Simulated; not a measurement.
Here is a calculation.

input.yaml

```yaml
crystal:
  lattice:
    - [-2.254859, 2.254859, 6.859903]
    - [2.254859, -2.254859, 6.859903]
    - [2.254859, 2.254859, -6.859903]
  atoms:
    - { symbol: Cu, position: [0.0, 0.0, 0.0] }
    - { symbol: Cl, position: [0.0, 0.5, 0.5] }
    - { symbol: Cl, position: [0.5, 0.0, 0.5] }
hamiltonian:
  xc: rpbe
  pseudopotentials: { kind: paw }
  hubbard: { sites: [{ species: Cu, l: d, u_eff: 5.0 }] }
kpoints:
  mp_grid: { grid: [8, 8, 8] }
scf:
  occupations: { method: tetrahedron }
output:
  forces: true
  stress: true
```

Potentials or basis: built-in PAW.

Run with:

```sh
$ dft run input.yaml --threads 2 --pin off --max-ram 5632MiB --backend cpu --events-out ev --progress --plain --runs-dir out
```

(1) Predict the pressure.

(2) Predict the band gap on the k mesh.

Results:

(1) 1.5 GPa.

(2) none (metal or under the smearing width).

Caveat: an odd number of electrons without spin polarisation forces a metal; a magnetic or distorted state may lie lower; the run has no spin polarisation; U without spin polarisation on a metal has little footing; the PAW data sets come from PBE, with cores solved anew for the run's functional, which leaves a small shift of forces and pressure; with tetrahedron occupations forces and stress needn't match the slope of the energy.

A run of the RPBE+U single point behind this (3 atoms in its input) took 6.9 s on 2 threads of AMD EPYC 7R43 (Zen 3), with a peak memory of 0.59 GiB. The host was shared, and the program was a development build.
